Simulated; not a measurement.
Kick test of a cell of IrPt

It was relaxed at this level from a Materials Project cell.

These are results of DFT PBE, scalar-relativistic, plane waves, PAW, not measurements. Settings: cutoff 420 eV, Γ-centred mesh 24×24×24 on the computed 2-atom cell, Gaussian smearing of 0.10 eV; no spin polarisation.

The cell below (2 atoms, space group R-3m (No. 166)) is relaxed within its symmetry.

```cif
data_structure
_symmetry_space_group_name_H-M 'P 1'
_symmetry_Int_Tables_number 1
_cell_length_a 4.7734
_cell_length_b 4.7734
_cell_length_c 4.7734
_cell_angle_alpha 33.866
_cell_angle_beta 33.866
_cell_angle_gamma 33.866
_cell_volume 30.10
loop_
_atom_site_label
_atom_site_type_symbol
_atom_site_fract_x
_atom_site_fract_y
_atom_site_fract_z
_atom_site_occupancy
Ir1 Ir 0.00000 0.00000 0.00000 1
Pt1 Pt 0.50000 0.50000 0.50000 1
```

For the test a repeat of it with 8 atoms (edges 4.77, 5.56, 5.56 Å) was strained at random (σ = 1.5 % a component), the atoms were moved at random (σ = 0.15 Å), and all was relaxed again on a coarse 6×6×6 mesh (in the run’s order of axes) with 0.20 eV smearing, with no symmetry imposed.

Spin–orbit coupling, which can matter for Ir and Pt, is left out.

**Question.** Is the structure stable against such a distortion?

**Answer.** It returns, within 1 meV/atom of the unmoved cell on that mesh and with the same symmetry when read at 0.1 Å. So it is stable against the distortions that fit this cell and that this random move excites. Modes that don't fit the cell aren't tested.

Wall times, where recorded: PBE single point (8 atoms), 11 s; PBE cell relaxation (2 runs, 2 to 8 atoms), 73 s to 4.7 min each. They ran on one thread of AMD EPYC 9R45 (Zen 5). Launch command: `dft run input.yaml --threads 1 --pin off --max-ram 2560MiB --backend cpu --events-out ev --progress --plain --runs-dir out`. This isn't a like-for-like benchmark. The hosts were shared, so the times are rough. The program was a development build.
